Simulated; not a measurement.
# Mo2N: the effect of target pressure

The system is Mo2N.

```
CELL_PARAMETERS angstrom
1.44078 0.83184 5.00210
-1.44078 0.83184 5.00210
0.00000 -1.66367 5.00210
ATOMIC_POSITIONS crystal
Mo 0.75711 0.75711 0.75711
Mo 0.24289 0.24289 0.24289
N 0.00000 0.00000 0.00000
```

The cell comes from a database or a generator and needn't be the stable form of this composition.

Alike in all runs:

- Program: an electronic-structure code
- Task: relaxation of cell and atoms
- Functional: PBEsol
- Potentials or basis: built-in PAW
- Cutoff: 420 eV (not typed: the program's choice for these potentials)
- k mesh: 11 × 11 × 11
- Occupations: fermi-dirac, width 0.05 eV
- Spin: no spin polarisation

Each run relaxes the cell or the atoms first.

```tsv
target pressure	relaxed volume (Å³/atom)
0 GPa	11.74
2 GPa	11.67
5 GPa	11.57
10 GPa	11.41
20 GPa	?
30 GPa	10.88
```

What does the run with target pressure 20 GPa give?

Relaxed volume 11.13 Å³/atom.

Worked out: In Murnaghan's law V^(-B') rises as a straight line in P. The other rows fit best with B' = 4.6, V0 = 11.74 Å³/atom and B0 = 329 GPa, which gives 11.13 Å³/atom at 20 GPa, against the run's 11.13.

Caveats: the plane-wave basis is chosen anew once the cell has moved, so the energies of steps on either side of that aren't comparable; the PAW data sets come from PBE, with cores solved anew for the run's functional, which leaves a small shift of forces and pressure.

Timing: 6 timed runs behind this (PBEsol cell relaxation; inputs of 3 atoms) needed 53 to 65 s of wall time each (median 59 s), on 2 threads of AMD EPYC (Zen 3). Launch command: `dft run input.yaml --threads 2 --pin off --max-ram 5632MiB --backend cpu --events-out ev --progress --plain --runs-dir out`. The hosts were shared, so the times are rough. The program was a development build.
